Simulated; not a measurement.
**LaSi2Pt2: properties at the relaxed cell**

One table from this session's results is given with a row withheld; the runs are named, their logs left out.

Program: an electronic-structure code. Level of theory: DFT PBE, scalar-relativistic, plane waves, PAW. These are calculated values, not measurements.

2 further runs of the same task are left out: 2 set aside as unsound or not needed.

**The starting structure**

The structure is tetragonal, space group P4/nmm (No. 129). Conventional cell: a = 4.320 Å, b = 4.320 Å, c = 9.912 Å, α = 90.00°, β = 90.00°, γ = 90.00°. Around La (site symmetry 4mm) lie 8 Si at 3.24 to 3.30 Å and 9 Pt at 3.29 to 3.60 Å. Around Si (site symmetry -4m2) lie 4 Pt at 2.47 Å and 4 La at 3.24 Å. Si (site symmetry 4mm) is surrounded by 5 Pt at 2.48 to 2.51 Å and 4 La at 3.30 Å. Around Pt (site symmetry -4m2) lie 4 Si at 2.51 Å. Pt (site symmetry 4mm) is surrounded by 5 Si at 2.47 to 2.48 Å.

Structure file:

```xyz
10
Lattice="4.3202 0.0000 0.0000 0.0000 4.3202 0.0000 0.0000 0.0000 9.9124" Properties=species:S:1:pos:R:3 pbc="T T T"
La    0.0000    2.1601    2.5409
La    2.1601    0.0000    7.3715
Si    0.0000    0.0000    4.9562
Si    2.1601    2.1601    4.9562
Si    0.0000    2.1601    8.6269
Si    2.1601    0.0000    1.2855
Pt    0.0000    0.0000    0.0000
Pt    2.1601    2.1601    0.0000
Pt    0.0000    2.1601    6.1446
Pt    2.1601    0.0000    3.7678
```

It goes back to an entry of the Materials Project.

This cell was relaxed beforehand with the same method: volume 18.50 Å³/atom, gap on the mesh none (metal).

Set-up of the first run:

The input, input.yaml:

```yaml
crystal:
  lattice:
    - [4.3202084408, 0.0, 0.0]
    - [0.0, 4.3202084408, 0.0]
    - [0.0, 0.0, 9.9123959799]
  atoms:
    - { symbol: La, position: [0.0, 0.5, 0.2563378938] }
    - { symbol: La, position: [0.5, 0.0, 0.7436621062] }
    - { symbol: Si, position: [0.0, 0.0, 0.5] }
    - { symbol: Si, position: [0.5, 0.5, 0.5] }
    - { symbol: Si, position: [0.0, 0.5, 0.8703143141] }
    - { symbol: Si, position: [0.5, 0.0, 0.1296856859] }
    - { symbol: Pt, position: [0.0, 0.0, 0.0] }
    - { symbol: Pt, position: [0.5, 0.5, 0.0] }
    - { symbol: Pt, position: [0.0, 0.5, 0.6198915956] }
    - { symbol: Pt, position: [0.5, 0.0, 0.3801084044] }
basis:
  ecutwfc: 420
kpoints:
  mp_grid: { grid: [8, 8, 4] }
hamiltonian:
  xc: pbesol
scf:
  occupations: { method: gaussian, width: 0.1 }
output:
  forces: true
  stress: true
  eigenvalues: true
relax:
  adjacent_minimum: "off"
  f_tol: 0.005
  max_steps: 50
  cell: { stress_tol: 0.05 }
```

On the command line:

```console
dft run input.yaml --threads 4 --pin off --max-ram 10240MiB --backend cpu --events-out ev --progress --plain --runs-dir out
```

Steps of the session up to this table: Relaxing with PBEsol; The cell under PBE+D3(BJ); The cell under LDA; Relaxing with r2SCAN.

One table of the session follows, with a row left open; its other results are not shown here.

It belongs to the step «One structure, several functionals». 

| functional | a (Å) | b (Å) | c (Å) | volume (Å³/atom) |
| --- | --- | --- | --- | --- |
| PBE | 4.320 | 4.320 | 9.912 | 18.50 |
| PBEsol | ? | ? | ? | ? |
| PBE+D3(BJ) | 4.265 | 4.265 | 9.837 | 17.89 |
| LDA | 4.241 | 4.241 | 9.767 | 17.57 |
| r2SCAN | 4.300 | 4.300 | 9.889 | 18.29 |

**Question.** Estimate the row for PBEsol.

The run gave: a (Å): 4.266; b (Å): 4.266; c (Å): 9.832; volume (Å³/atom): 17.89. In the column «a (Å)» it lies between PBE+D3(BJ) (4.265) and r2SCAN (4.300).

Wall time of the runs with 10 atoms in the input, where recorded: LDA cell relaxation, 64 s; PBE cell relaxation, 67 s; PBE+D3(BJ) cell relaxation, 72 s; PBEsol cell relaxation, 75 s; r2SCAN cell relaxation, 2.1 min. They ran on 4 threads of Arm Neoverse V1. Each time covers all that its run computed. The hosts were shared, and the program was a development build.
